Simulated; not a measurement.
Crystal: VS2.

```
V S
1.0
     3.26967    0.00000    0.00000
    -1.63483    2.83161    0.00000
     0.00000    0.00000    5.93307
V S
1 2
Cartesian
  0.0000 0.0000 0.0000
  0.0000 1.8877 1.4202
  1.6348 0.9439 4.5128
```

The cell is a database's computed one.

```yaml
Program: an electronic-structure code
Task: relaxation of cell and atoms
Functional: revPBE
Dispersion: D3(BJ)
Potentials_or_basis: built-in PAW
Cutoff: "420 eV (not typed: the program's choice for these potentials)"
k_mesh: 9 × 9 × 5
Occupations: fermi-dirac, width 0.05 eV
Spin: collinear spin, ferromagnetic start
Starting_moments: "[2.0, 0.0, 0.0] μB"
```

At the start: volume 18.31 Å³/atom.

Task: Where does the relaxation end?

Result: It ends after 7 steps and the volume is 15.18 Å³/atom (-17.1 %); space group P-3m1 (No. 164, to 0.05 Å); moment 0.00 μB per cell.

Step by step:
```tsv
step	energy change (eV)	largest force (eV/Å)	volume (Å³)
1	0.0000	0.2366	54.93
2	-0.1923	0.5533	47.46
3	-0.1991	0.4794	43.88
4	-0.2308	0.0332	45.90
5	-0.2314	0.0383	45.45
6	-0.2315	0.0004	45.54
7	-0.2293	0.0002	45.54
```

Final structure:
```xyz
3
Lattice="3.1163 0.0000 0.0000 -1.5581 2.6988 0.0000 0.0000 0.0000 5.4146" Properties=species:S:1:pos:R:3 pbc="T T T"
V     0.0000    0.0000    0.0000
S     0.0000    1.7992    1.4678
S     1.5581    0.8996    3.9467
```

Caveat: the volume moved by over 15 %; the plane-wave basis is chosen anew once the cell has moved, so the energies of steps on either side of that aren't comparable; the PAW data sets come from PBE, with cores solved anew for the run's functional, which leaves a small shift of forces and pressure; the starting moments weren't kept.

Timing: the revPBE+D3(BJ) cell relaxation behind this (3 atoms in its input) took 13 s (wall time) on 2 threads of AMD EPYC 9R14 (Zen 4), with a peak memory of 0.52 GiB. Command: `dft run input.yaml --threads 2 --pin off --max-ram 5632MiB --backend cpu --events-out ev --progress --plain --runs-dir out`. The host was shared with other jobs. The program was a development build.
